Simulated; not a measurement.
This session for a relaxation of the ions of AlIr, space group Pm-3m with the Python package of the program (0.2.0) holds a mistake.

The cells in order, each with its output:

In [1]:
```python
import dft as az
from ase import Atoms
from ase.io import write
from ase.neighborlist import neighbor_list
import numpy as np
```

In [2]:
```python
atoms = Atoms(
    ["Al", "Ir"],
    scaled_positions=[
        (0.0, 0.0, 0.0),
        (0.5, 0.5, 0.5),
    ],
    cell=[
        (2.994555, 0.0, 0.0),
        (0.0, 2.994555, 0.0),
        (0.0, 0.0, 2.994555),
    ],
    pbc=True,
)
atoms.rattle(stdev=0.015, seed=48)
xtal = az.Crystal.from_ase(atoms)
```

In [3]:
```python
[site.symbol for site in xtal.resolved().sites]
```
Out [3]:
```text
['Al', 'Ir']
```

In [4]:
```python
calc = (
    xtal.calculation()
    .kpoints(length=15)
    .functional("r2scan")
    .basis(650)
    .occupations(az.OccupationsMethod.FERMI_DIRAC)
    .relax(max_steps=30, force_tolerance=-0.01)
)
steps = []
```

In [5]:
```python
def collect(event):
    if event["event"] == "relax_step":
        steps.append(event["data"])


done = calc.session().plan().execute(on_event=collect)
summary = done.report

summary["kpoints_frac"][:4]
```
```text
Traceback (most recent call last):
  File "<cell 5>", line 6, in <module>
    done = calc.session().plan().execute(on_event=collect)
           ~~~~~~~~~~~~^^
  ...
dft.RefusalError: invalid value for `relax.f_tol`: must be finite and > 0; got -0.01 eV/Å
```

Why does it end like this?

The fault: force tolerance negative. The change:

```diff
--- before
+++ after
@@
     .occupations(az.OccupationsMethod.FERMI_DIRAC)
-    .relax(max_steps=30, force_tolerance=-0.01)
+    .relax(max_steps=30)
 )
```

Notebook, run cell by cell (the value of a cell's last expression is shown):

(earlier cells as before)

**Cell 4**
```python
calc = (
    xtal.calculation()
    .kpoints(length=15)
    .functional("r2scan")
    .basis(650)
    .occupations(az.OccupationsMethod.FERMI_DIRAC)
    .relax(max_steps=30)
)
steps = []
```

**Cell 5**
```python
def collect(event):
    if event["event"] == "relax_step":
        steps.append(event["data"])


done = calc.session().plan().execute(on_event=collect)
summary = done.report

summary["kpoints_frac"][:4]
```
Output:
```text
[[0.0, 0.0, 0.0], [0.0, 0.0, 0.2], [0.0, 0.0, 0.4], [0.0, 0.2, 0.0]]
```

**Cell 6**
```python
summary["n_electrons"]
```
Output:
```text
20.0
```

**Cell 7**
```python
print("step   energy (eV)     max comp. (eV/A)  SCF")
for s in steps:
    print(f"{s['step']:4d} {s['lagrangian_ev']:15.5f} {s['allowed_force_max_ev_ang']:12.4f} {s['n_scf']:5d}")
```
Output:
```text
step   energy (eV)     max comp. (eV/A)  SCF
   1    -12491.29970       0.2265     6
   2    -12491.30528       0.0899     5
   3    -12491.30634       0.0002     5
   4    -12491.30634       0.0002     3
```

**Cell 8**
```python
first, last = steps[0], steps[-1]
symbols = [site.symbol for site in done.lattice.sites]
print(f"energy gained {first['lagrangian_ev'] - last['lagrangian_ev']:.4f} eV in {len(steps) - 1} steps")
```
Output:
```text
energy gained 0.0066 eV in 3 steps
```

**Cell 9**
```python
final = Atoms(symbols, positions=last["positions_ang"], cell=done.lattice.cell_ang, pbc=True)
i, j, d = neighbor_list("ijd", final, 4.5)
print("neighbours within 1.2 times the shortest distance of each atom (A)")
for atom in range(len(final)):
    near = [m for m in np.argsort(d) if i[m] == atom]
    shell = [m for m in near if d[m] < 1.2 * d[near[0]]]
    print(f"{symbols[atom]}{atom} ({len(shell)}):", ", ".join(f"{symbols[j[m]]} {d[m]:.3f}" for m in shell))
```
Output:
```text
neighbours within 1.2 times the shortest distance of each atom (A)
Al0 (14): Ir 2.593, Ir 2.593, Ir 2.593, Ir 2.593, Ir 2.593, Ir 2.593, Ir 2.593, Ir 2.593, Al 2.995, Al 2.995, Al 2.995, Al 2.995, Al 2.995, Al 2.995
Ir1 (14): Al 2.593, Al 2.593, Al 2.593, Al 2.593, Al 2.593, Al 2.593, Al 2.593, Al 2.593, Ir 2.995, Ir 2.995, Ir 2.995, Ir 2.995, Ir 2.995, Ir 2.995
```

**Cell 10**
```python
print("atom   start x y z (A)              end x y z (A)")
for symbol, a, b in zip(symbols, first["positions_ang"], last["positions_ang"]):
    print(f"{symbol:3s}", " ".join(f"{v:8.4f}" for v in a), "  ", " ".join(f"{v:8.4f}" for v in b))

relaxed = Atoms(symbols, positions=[site.position_ang for site in done.lattice.sites], cell=done.lattice.cell_ang, pbc=True)
write("relaxed.cif", relaxed, format="cif")
```
Output:
```text
atom   start x y z (A)              end x y z (A)
Al   -0.0149  -0.0160  -0.0096      0.0005  -0.0092   0.0034
Ir    1.5132   1.4949   1.5137      1.4978   1.4881   1.5007
```

**Cell 11**
```python
print(f"free energy      {summary['free_energy_ev']:.5f} eV")
print(f"per atom         {summary['free_energy_ev'] / len(done.lattice.sites):.5f} eV")
print(f"SCF iterations   {summary['n_iterations']}  (converged: {summary['converged']})")
```
Output:
```text
free energy      -12491.30634 eV
per atom         -6245.65317 eV
SCF iterations   2  (converged: True)
```

It writes `relaxed.cif`:
```cif
data_image0
_chemical_formula_structural       AlIr
_chemical_formula_sum              "Al1 Ir1"
_cell_length_a       2.994555
_cell_length_b       2.994555
_cell_length_c       2.994555
_cell_angle_alpha    90.0
_cell_angle_beta     90.0
_cell_angle_gamma    90.0

_space_group_name_H-M_alt    "P 1"
_space_group_IT_number       1

loop_
  _space_group_symop_operation_xyz
  'x, y, z'

loop_
  _atom_site_type_symbol
  _atom_site_label
  _atom_site_symmetry_multiplicity
  _atom_site_fract_x
  _atom_site_fract_y
  _atom_site_fract_z
  _atom_site_occupancy
  Al  Al1       1.0  0.00016658256287752638  0.9969394330698208  0.0011371637105246752  1.0000
  Ir  Ir1       1.0  0.500173822116929  0.4969454431962666  0.5011452416698366  1.0000
```

Total energies depend on the potentials; only differences at equal settings carry meaning. Spin is left out of this run. Energies along a relaxation are free energies. A last row that repeats the one before re-solves the same geometry more tightly. Spin-orbit coupling, which matters for elements this heavy, is left out. The structure comes from a database of computed cells and needn't be a stable or known phase. Timing: 23 s on 1 thread of AMD EPYC 7R13 Processor (Zen 3) (shared host), peak memory 0.56 GiB.

(Lines on the test bed's own set-up are left out of the output.)
